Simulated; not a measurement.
# TiPt: the cost of one run

Program: an electronic-structure code. Level of theory: DFT PBEsol, scalar-relativistic. These are calculated values, not measurements.

## 1. The starting structure

The cell holds 4 atoms (Pt2Ti2): a = 6.384 Å, b = 3.192 Å, c = 3.192 Å, α = 90.00°, β = 90.00°, γ = 90.00°.

Coordinates:

```cif
data_structure
_symmetry_space_group_name_H-M 'P 1'
_symmetry_Int_Tables_number 1
_cell_length_a 6.3840
_cell_length_b 3.1920
_cell_length_c 3.1920
_cell_angle_alpha 90.000
_cell_angle_beta 90.000
_cell_angle_gamma 90.000
_cell_volume 65.05
loop_
_atom_site_label
_atom_site_type_symbol
_atom_site_fract_x
_atom_site_fract_y
_atom_site_fract_z
_atom_site_occupancy
Ti1 Ti 0.25000 0.50000 0.50000 1
Ti2 Ti 0.75000 0.50000 0.50000 1
Pt1 Pt 0.00000 0.00000 0.00000 1
Pt2 Pt 0.50000 0.00000 0.00000 1
```

The cell comes from a crystallographic database entry that wasn't checked; take it as a given geometry, which may be far from equilibrium.

## 2. Frozen-core PAW

The input, input.yaml:

```yaml
crystal:
  lattice:
    - [6.384, 0.0, 0.0]
    - [0.0, 3.192, 0.0]
    - [0.0, 0.0, 3.192]
  atoms:
    - { symbol: Ti, position: [0.25, 0.5, 0.5] }
    - { symbol: Ti, position: [0.75, 0.5, 0.5] }
    - { symbol: Pt, position: [0.0, 0.0, 0.0] }
    - { symbol: Pt, position: [0.5, 0.0, 0.0] }
kpoints:
  mp_grid: { grid: [3, 6, 6] }
scf:
  occupations: { method: fermi_dirac, width: 0.08 }
hamiltonian:
  xc: pbesol
  pseudopotentials: { kind: paw }
output:
  forces: true
  stress: true
md:
  timestep: 1.5
  n_steps: 30
  ensemble: nve
  temperature: 800
  initial_velocities: maxwell_boltzmann
  seed: 962846
```

Started as:

```console
$ dft run input.yaml --threads 2 --pin off --max-ram 4096MiB --backend cpu --events-out ev --progress --plain --runs-dir out
```

**Question.** How long does this run take on 2 threads of Arm Neoverse V1, shared host, and how much memory does it need?

About 2.4 min, with a peak of 0.44 GiB.
